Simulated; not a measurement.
Set up this calculation, as the native input.

| Item | Value |
| --- | --- |
| Task | density of states |
| Functional | BLYP |
| Dispersion | D3(BJ) |
| Potentials or basis | PseudoDojo standard (PBE files) |
| Cutoff | 1116 eV (not typed: the program's choice for these potentials) |
| k mesh | 10 × 10 × 10 |
| Occupations | fermi-dirac, width 0.15 eV |
| Spin | spin-orbit coupling, no magnetisation |

Crystal: NbC (Niobocarbide).

```
CELL_PARAMETERS angstrom
0.00000 2.23455 2.23455
2.23455 0.00000 2.23455
2.23455 2.23455 0.00000
ATOMIC_POSITIONS crystal
Nb 0.00000 0.00000 0.00000
C 0.50000 0.50000 0.50000
```

One way to write it, as run:

input.yaml

```yaml
crystal:
  lattice:
    - [0.0, 2.23455, 2.23455]
    - [2.23455, 0.0, 2.23455]
    - [2.23455, 2.23455, 0.0]
  atoms:
    - { symbol: Nb, position_ang: [0.0, 0.0, 0.0] }
    - { symbol: C, position_ang: [2.23455, 2.23455, 2.23455] }
hamiltonian:
  xc: blyp
  pseudopotentials: { kind: nc_fr }
  dispersion: d3bj
magnetization:
  noncollinear: true
  spin_orbit: true
kpoints:
  mp_grid: { grid: [10, 10, 10] }
scf:
  occupations: { method: fermi_dirac, width: 0.15 }
  n_extra_bands: 6
output:
  forces: true
  stress: true
  eigenvalues: true
  dos: { projected: false, de: 0.05, nscf_kmesh: { grid: [15, 15, 15] } }
```

Potentials or basis: PseudoDojo standard (PBE files).

The run is started by

```bash
$ dft run input.yaml --threads 1 --pin off --max-ram 2560MiB --backend cpu --events-out ev --progress --plain --runs-dir out
```

Results of the run:

| Item | Value |
| --- | --- |
| Pressure | -1.3 GPa |
| Band gap on the k mesh | none (metal or under the smearing width) |
| Density of states at the Fermi level | 0.77 states/eV per cell |

Caveat: the potentials were made for another functional, which shifts forces and pressure; pairwise dispersion overbinds metals, which lowers pressure and volume.

It took 46 s on 1 thread of Arm Neoverse V1, on a shared host, peak memory 0.46 GiB.
